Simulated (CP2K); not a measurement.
# MnSe (F-43m) in CP2K: further runs

The runs below take MnSe through single point, with PBEsol.

Everything below comes from runs of CP2K 2026.2. Logs are shortened: lines on timing, memory, paths and dates and some standing lists are left out, and cuts for length are marked.

## (1) The structure

Symmetry: F-43m, No. 216, cubic system. Conventional cell: a = 5.820 Å, b = 5.820 Å, c = 5.820 Å, α = 90.00°, β = 90.00°, γ = 90.00°. Around Se (site symmetry -43m) lie 4 Mn at 2.52 Å. Mn (site symmetry -43m) has 4 Se at 2.52 Å as nearest neighbours.

## (2) Single point, PBEsol, collinear spin, ferromagnetic start

File mnse_scf.inp:

```
&GLOBAL
  PROJECT mnse_scf
  RUN_TYPE ENERGY_FORCE
  PRINT_LEVEL LOW
&END GLOBAL
&FORCE_EVAL
  METHOD QS
  STRESS_TENSOR ANALYTICAL
  &DFT
    BASIS_SET_FILE_NAME BASIS_MOLOPT_UZH
    BASIS_SET_FILE_NAME BASIS_MOLOPT
    POTENTIAL_FILE_NAME POTENTIAL_UZH
    UKS T
    MULTIPLICITY 6
    &MGRID
      CUTOFF 500
      REL_CUTOFF 60
      NGRIDS 5
    &END MGRID
    &QS
      METHOD GPW
      EPS_DEFAULT 1.0E-10
    &END QS
    &KPOINTS
      SCHEME MONKHORST-PACK 6 6 6
      GAMMA_CENTERED T
      SYMMETRY T
      SYMMETRY_BACKEND SPGLIB
    &END KPOINTS
    &SCF
      SCF_GUESS ATOMIC
      EPS_SCF 1.0E-6
      MAX_SCF 150
      ADDED_MOS 13 18
      CHOLESKY OFF
      EPS_EIGVAL 1.0E-7
      &DIAGONALIZATION ON
        ALGORITHM STANDARD
      &END DIAGONALIZATION
      &MIXING ON
        METHOD PULAY_MIXING
        ALPHA 0.4
        BETA 1.5
        NBUFFER 6
      &END MIXING
      &SMEAR ON
        METHOD FERMI_DIRAC
        ELECTRONIC_TEMPERATURE [K] 580.226
        FIXED_MAGNETIC_MOMENT 4.0
      &END SMEAR
    &END SCF
    &XC
      &XC_FUNCTIONAL
        &PBE
          PARAMETRIZATION PBESOL
        &END PBE
      &END XC_FUNCTIONAL
    &END XC
    &PRINT
      &KPOINTS ON
      &END KPOINTS
      &MULLIKEN ON
      &END MULLIKEN
      &MO ON
        ENERGIES T
        OCCUPATION_NUMBERS T
        &EACH
          QS_SCF 0
        &END EACH
        ADD_LAST NUMERIC
      &END MO
      &LOWDIN ON
      &END LOWDIN
      &HIRSHFELD ON
        SHAPE_FUNCTION DENSITY
      &END HIRSHFELD
    &END PRINT
  &END DFT
  &SUBSYS
    &CELL
      A 4.1153614665 0.0000000000 0.0000000000
      B 2.0576807333 3.5640075757 0.0000000000
      C 2.0576807333 1.1880025252 3.3601785667
      PERIODIC XYZ
    &END CELL
    &COORD
      SCALED
      Se  0.7500000000 0.7500000000 0.7500000000
      Mn  0.0000000000 0.0000000000 0.0000000000
    &END COORD
    &KIND Se
      BASIS_SET DZVP-MOLOPT-PBE-GTH-q6
      POTENTIAL GTH-PBE-q6
    &END KIND
    &KIND Mn
      BASIS_SET DZVP-MOLOPT-SR-GTH-q15
      POTENTIAL GTH-PBE-q15
      POTENTIAL_FILE_NAME GTH_POTENTIALS
      MAGNETIZATION 4.0
    &END KIND
    &PRINT
      &ATOMIC_COORDINATES ON
      &END ATOMIC_COORDINATES
      &CELL ON
      &END CELL
    &END PRINT
  &END SUBSYS
  &PRINT
    &FORCES ON
    &END FORCES
    &STRESS_TENSOR ON
    &END STRESS_TENSOR
  &END PRINT
&END FORCE_EVAL
```

Potentials or basis: POTENTIAL_UZH Se GTH-PBE-q6; GTH_POTENTIALS Mn GTH-PBE-q15; DZVP-MOLOPT-PBE-GTH, DZVP-MOLOPT-SR-GTH basis.

Launch:

```bash
OMP_NUM_THREADS=1 cp2k.psmp -i mnse_scf.inp -o mnse_scf.out
```

mnse_scf.out:

```text

 CP2K| version string:                                       CP2K version 2026.2
 CP2K| Input file name                                              mnse_scf.inp

 GLOBAL| Force Environment number                                              1
 GLOBAL| Basis set file name                                    BASIS_MOLOPT_UZH
 GLOBAL| Potential file name                                       POTENTIAL_UZH
 GLOBAL| MM Potential file name                                     MM_POTENTIAL
 GLOBAL| Coordinate file name                                      __STD_INPUT__
 GLOBAL| Method name                                                        CP2K
 GLOBAL| Project name                                                   mnse_scf
 GLOBAL| Run type                                                   ENERGY_FORCE
 GLOBAL| FFT library                                                       FFTW3
[... 6 lines left out ...]
 GLOBAL| Total number of message passing processes                             1
 GLOBAL| Number of threads for this process                                    1
 GLOBAL| CPU model name                          AMD EPYC 7R43 64-Core Processor

 CELL| Volume [angstrom^3]:                                            49.284342
 CELL| Vector a [angstrom]:       4.115     0.000     0.000   |a| =     4.115361
 CELL| Vector b [angstrom]:       2.058     3.564     0.000   |b| =     4.115361
 CELL| Vector c [angstrom]:       2.058     1.188     3.360   |c| =     4.115361
 CELL| Angle (b,c), alpha [degree]:                                    60.000000
 CELL| Angle (a,c), beta  [degree]:                                    60.000000
 CELL| Angle (a,b), gamma [degree]:                                    60.000000
 CELL| Numerically orthorhombic:                                              NO
 CELL| Periodicity                                                           XYZ

 CELL_REF| Volume [angstrom^3]:                                        49.284342
 CELL_REF| Vector a [angstrom     4.115     0.000     0.000   |a| =     4.115361
 CELL_REF| Vector b [angstrom     2.058     3.564     0.000   |b| =     4.115361
 CELL_REF| Vector c [angstrom     2.058     1.188     3.360   |c| =     4.115361
 CELL_REF| Angle (b,c), alpha [degree]:                                60.000000
 CELL_REF| Angle (a,c), beta  [degree]:                                60.000000
 CELL_REF| Angle (a,b), gamma [degree]:                                60.000000
 CELL_REF| Numerically orthorhombic:                                          NO
[... 11 lines left out ...]

  Total number of            - Atomic kinds:                                   2
                             - Atoms:                                          2
                             - Shell sets:                                     2
                             - Shells:                                        13
                             - Primitive Cartesian functions:                 10
                             - Cartesian basis functions:                     45
                             - Spherical basis functions:                     39

  Maximum angular momentum of- Orbital basis functions:                        3
                             - Local part of the GTH pseudopotential:          2
                             - Non-local part of the GTH pseudopotential:      4

 MODULE QUICKSTEP: ATOMIC COORDINATES IN ANGSTROM

   Atom Kind Element         X             Y             Z       Z(eff)     Mass
      1    1 Se   34      6.173042      3.564008      2.520134   6.0000  78.9600
      2    2 Mn   25      0.000000      0.000000      0.000000  15.0000  54.9380

 SCF PARAMETERS         Density guess:                                    ATOMIC
                        --------------------------------------------------------
                        max_scf:                                             150
                        max_scf_history:                                       0
                        max_diis:                                              4
[... 5 lines left out ...]
                        --------------------------------------------------------
                        level_shift [a.u.]:                             0.000000
                        added MOs                                        13   18
                        --------------------------------------------------------
                        Mixing method:                              PULAY_MIXING
                                                charge density mixing in g-space
                        --------------------------------------------------------
                        Smear method:                                FERMI_DIRAC
                        Electronic temperature [K]:                        580.2
                        Electronic temperature [a.u.]:                  1.84E-03
                        Accuracy threshold:                             1.00E-10
                        Fixed magnetic moment set to:                        4.0
                        --------------------------------------------------------
                        No outer SCF

 *******************************************************************************
[... 13 lines left out ...]
 BRILLOUIN|     2           0.11111       -0.33333       -0.33333       -0.16667
 BRILLOUIN|     3           0.02778       -0.33333       -0.33333        0.00000
 BRILLOUIN|     4           0.11111       -0.33333       -0.33333        0.16667
 BRILLOUIN|     5           0.05556       -0.33333       -0.33333        0.33333
 BRILLOUIN|     6           0.11111       -0.33333       -0.33333        0.50000
[... 8 lines left out ...]
 BRILLOUIN|    15           0.01852        0.00000        0.00000        0.50000
 BRILLOUIN|    16           0.01389        0.00000        0.50000        0.50000
 *******************************************************************************

 Extrapolation method: initial_guess

 Spin 1

 Number of electrons:                                                         13
 Number of occupied orbitals:                                                 13
 Number of molecular orbitals:                                                26

 Spin 2

 Number of electrons:                                                          8
 Number of occupied orbitals:                                                  8
 Number of molecular orbitals:                                                26

 Number of orbital functions:                                                 39
 Number of independent orbital functions:                                     39

 SCF WAVEFUNCTION OPTIMIZATION

  Step     Update method      Time    Convergence         Total energy    Change
  ------------------------------------------------------------------------------
     1 NoMix/Diag. 0.40E+00    2.2     0.86885389      -113.3751780924 -1.13E+02
     2 Pulay/Diag. 0.40E+00    3.0     0.02458791      -113.5383089697 -1.63E-01
     3 Pulay/Diag. 0.40E+00    3.1     0.04648889      -113.4519088963  8.64E-02
     4 Pulay/Diag. 0.40E+00    3.2     0.01345154      -113.4620973698 -1.02E-02
     5 Pulay/Diag. 0.40E+00    3.2     0.00334064      -113.3815535742  8.05E-02
     6 Pulay/Diag. 0.40E+00    3.1     0.00137384      -113.4049267696 -2.34E-02
     7 Pulay/Diag. 0.40E+00    3.1     0.00095525      -113.3882691043  1.67E-02
     8 Pulay/Diag. 0.40E+00    3.0     0.00059642      -113.3999091065 -1.16E-02
     9 Pulay/Diag. 0.40E+00    3.1     0.00008523      -113.3969114744  3.00E-03
    10 Pulay/Diag. 0.40E+00    3.0     0.00003101      -113.3974836194 -5.72E-04
    11 Pulay/Diag. 0.40E+00    3.0     0.00001036      -113.3979825008 -4.99E-04
    12 Pulay/Diag. 0.40E+00    2.9     0.00000300      -113.3978345702  1.48E-04
    13 Pulay/Diag. 0.40E+00    3.0     0.00000377      -113.3978192514  1.53E-05
    14 Pulay/Diag. 0.40E+00    3.0     0.00000076      -113.3978608470 -4.16E-05

  *** SCF run converged in    14 steps ***

  Electronic density on regular grids:        -20.9999999923        0.0000000077
  Core density on regular grids:               20.9999999985       -0.0000000015
  Total charge density on r-space grids:        0.0000000062
  Total charge density g-space grids:           0.0000000062

  Overlap energy of the core charge distribution:               0.00000000000243
  Self energy of the core charge distribution:               -193.78946179279552
  Core Hamiltonian energy:                                     52.63857125046983
  Hartree energy:                                              41.33218528610999
  Exchange-correlation energy:                                -13.57915417194809
  Electronic entropic energy:                                  -0.00000141887642
  Fermi energy:                                                 0.17786446289184

  Total energy:                                              -113.39786084701373
  Total energy (extrapolated to T->0):                       -113.39786013757552

 MO| ALPHA EIGENVALUES AND OCCUPATION NUMBERS FOR K POINT 1
 MO|
 MO|  Index      Eigenvalue [a.u.]        Eigenvalue [eV]             Occupation
 MO|      1              -2.919766             -79.450874               1.000000
 MO|      2              -1.666150             -45.338237               1.000000
 MO|      3              -1.666100             -45.336887               1.000000
 MO|      4              -1.666100             -45.336887               1.000000
 MO|      5              -0.299489              -8.149520               1.000000
 MO|      6              -0.004529              -0.123250               1.000000
[... 437 lines left out ...]
 MO|     25               1.122004              30.531289               0.000000
 MO|     26               1.301850              35.425129               0.000000
 MO| Sum:                                                               8.000000
 MO| E(Fermi):            0.138742 a.u.          3.775359 eV

 [... the levels of further k-points ...]

  Integrated spin density:                                          4.9999999930
  Integrated absolute spin density:                                 4.9999999930

 !-----------------------------------------------------------------------------!
                     Mulliken Population Analysis

 #  Atom  Element  Kind  Atomic population (alpha,beta) Net charge  Spin moment
       1     Se       1         3.329145     3.205189    -0.534334     0.123956
       2     Mn       2         9.670855     4.794811     0.534334     4.876044
 # Total charge and spin       13.000000     8.000000    -0.000000     5.000000

 !-----------------------------------------------------------------------------!

 !-----------------------------------------------------------------------------!
                           Hirshfeld Charges

  #Atom  Element  Kind  Ref Charge     Population       Spin moment  Net charge
      1       Se     1       6.000    3.262   2.877            0.386     -0.139
      2       Mn     2      15.000    9.738   5.123            4.614      0.139

  Total Charge                                                           -0.000
 !-----------------------------------------------------------------------------!

 LOWDIN POPULATION ANALYSIS

 #  Atom  Element  Kind  Atomic population (alpha,beta) Net charge  Spin moment
       1     Se       1         2.841520     2.596765     0.561715     0.244755
       2     Mn       2        10.158480     5.403235    -0.561715     4.755245
 # Total charge and spin       13.000000     8.000000     0.000000     5.000000

 ENERGY| Total FORCE_EVAL ( QS ) energy [hartree]           -113.397848790061616

 FORCES| Atomic forces [hartree/bohr]
 FORCES|   Atom     x               y               z               |f|
 FORCES|      1 -5.90265526E-07 -3.39463335E-07 -2.42696462E-07   7.22876421E-07
 FORCES|      2  1.66401987E-07  9.49787052E-08  6.95363520E-08   2.03828065E-07
 FORCES| Sum    -4.23863539E-07 -2.44484630E-07 -1.73160110E-07
 FORCES| Total atomic force                                       5.19054388E-07

 STRESS| Analytical stress tensor [bar]
 STRESS|                        x                   y                   z
 STRESS|      x        1.77474909905E+04  -2.27822210274E+00  -1.59851352670E+00
 STRESS|      y       -2.27822210274E+00   1.77501008252E+04  -9.31403464973E-01
 STRESS|      z       -1.59851352670E+00  -9.31403464973E-01   1.77507538166E+04
 STRESS| 1/3 Trace                                             1.77494485441E+04
 STRESS| Determinant                                           5.59183795618E+12

 STRESS| Eigenvectors and eigenvalues of the analytical stress tensor [bar]
 STRESS|                        1                   2                   3
 STRESS| Eigenvalues   1.77455168607E+04   1.77514063550E+04   1.77514224166E+04
 STRESS|      x           0.815639547290     -0.406149079907     -0.412037684913
 STRESS|      y           0.473052444472      0.058136693255      0.879114048162
 STRESS|      z           0.333096853297      0.911955618322     -0.239548401237
```

Run time: 51 s. Hardware: 1 thread of AMD EPYC 7R43 (Zen 3), shared host; peak memory 0.39 GiB.

What came out:

```yaml
Free_energy: -3085.7124 eV
Pressure: 1.8 GPa
Net_moment: 5.00 μB per cell
Absolute_moment: 5.00 μB per cell
Site_moments: Se +0.12; Mn +4.88 μB
Mulliken_charges: Se -0.53; Mn +0.53 e
Hirshfeld_charges: Se -0.14; Mn +0.14 e
```

Caveat: Mulliken charges move with the basis; the potentials were made for another functional, which shifts forces and pressure; the basis of atomic orbitals isn't converged, which shifts pressures, moduli and gaps; a cell with one magnetic atom can't hold antiferromagnetic order, which such compounds often take.

(Continued in part 2 of 3.)
